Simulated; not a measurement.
Write the native input for the program that does the following.

```yaml
Task: relaxation of cell and atoms
Functional: LDA
Potentials_or_basis: built-in PAW
Cutoff: "420 eV (not typed: the program's choice for these potentials)"
k_mesh: 9 × 9 × 1
Occupations: fermi-dirac, width 0.05 eV
Spin: no spin polarisation
```

The system is MoSe2, a slab with vacuum.

```
CELL_PARAMETERS angstrom
3.32115 0.00000 0.00000
-1.66058 2.87620 0.00000
0.00000 0.00000 36.04450
ATOMIC_POSITIONS crystal
Mo 0.33333 0.66667 0.09444
Mo 0.33333 0.66667 0.71746
Mo 0.66667 0.33333 0.28254
Mo 0.66667 0.33333 0.90556
Se 0.66667 0.33333 0.04854
Se 0.66667 0.33333 0.67162
Se 0.33333 0.66667 0.23664
Se 0.33333 0.66667 0.85967
Se 0.66667 0.33333 0.14033
Se 0.66667 0.33333 0.76336
Se 0.33333 0.66667 0.32838
Se 0.33333 0.66667 0.95146
```

The input as run:

input.yaml

```yaml
crystal:
  lattice:
    - [3.3211509288, 0.0, 0.0]
    - [-1.6605754644, 2.8762010742, 0.0]
    - [0.0, 0.0, 36.0444960177]
  atoms:
    - { symbol: Mo, position: [0.3333333333, 0.6666666667, 0.09443561] }
    - { symbol: Mo, position: [0.3333333333, 0.6666666667, 0.71745769] }
    - { symbol: Mo, position: [0.6666666667, 0.3333333333, 0.28254231] }
    - { symbol: Mo, position: [0.6666666667, 0.3333333333, 0.90556439] }
    - { symbol: Se, position: [0.6666666667, 0.3333333333, 0.04853547] }
    - { symbol: Se, position: [0.6666666667, 0.3333333333, 0.67161691] }
    - { symbol: Se, position: [0.3333333333, 0.6666666667, 0.2366364] }
    - { symbol: Se, position: [0.3333333333, 0.6666666667, 0.85966561] }
    - { symbol: Se, position: [0.6666666667, 0.3333333333, 0.14033439] }
    - { symbol: Se, position: [0.6666666667, 0.3333333333, 0.7633636] }
    - { symbol: Se, position: [0.3333333333, 0.6666666667, 0.32838309] }
    - { symbol: Se, position: [0.3333333333, 0.6666666667, 0.95146453] }
hamiltonian:
  xc: lda
  pseudopotentials: { kind: paw }
kpoints:
  mp_grid: { grid: [9, 9, 1] }
scf:
  occupations: { method: fermi_dirac, width: 0.05 }
output:
  forces: true
  stress: true
  eigenvalues: true
  write_density: true
  write_potential: true
  elf: true
  volumetric_format: npy
relax:
  f_tol: 0.01
  max_steps: 40
  cell: { stress_tol: 0.05 }
```

Potentials or basis: built-in PAW.

Run with:

```bash
$ dft run input.yaml --threads 4 --pin off --max-ram 11264MiB --backend cpu --events-out ev --progress --plain --runs-dir out
```

Results of the run:

The relaxed volume is 26.31 Å³/atom. The relaxed cell is a = 3.247 Å, b = 3.247 Å, c = 34.576 Å, α = 90.00°, β = 90.00°, γ = 120.00° and the space group after relaxing (to 0.05 Å) is P-3m1 (No. 164). The energy gained by relaxing is 24.8 meV/atom, the ionic steps are 6 and the band gap on the k mesh is 0.96 eV, indirect (least direct gap 1.55 eV).

Caveat: odd divisions of the mesh miss points on the zone boundary, where band edges often lie, so the gap on the mesh can be too wide; the plane-wave basis is chosen anew once the cell has moved, so the energies of steps on either side of that aren't comparable; the PAW data sets come from PBE, with cores solved anew for the run's functional, which leaves a small shift of forces and pressure; without dispersion, layers of such crystals drift apart on relaxing, which shifts levels and gaps; volumes and pressures include the vacuum.

Run time: 72 s on 4 threads of Arm Neoverse V1, with other jobs on the host, peak memory 1.2 GiB.
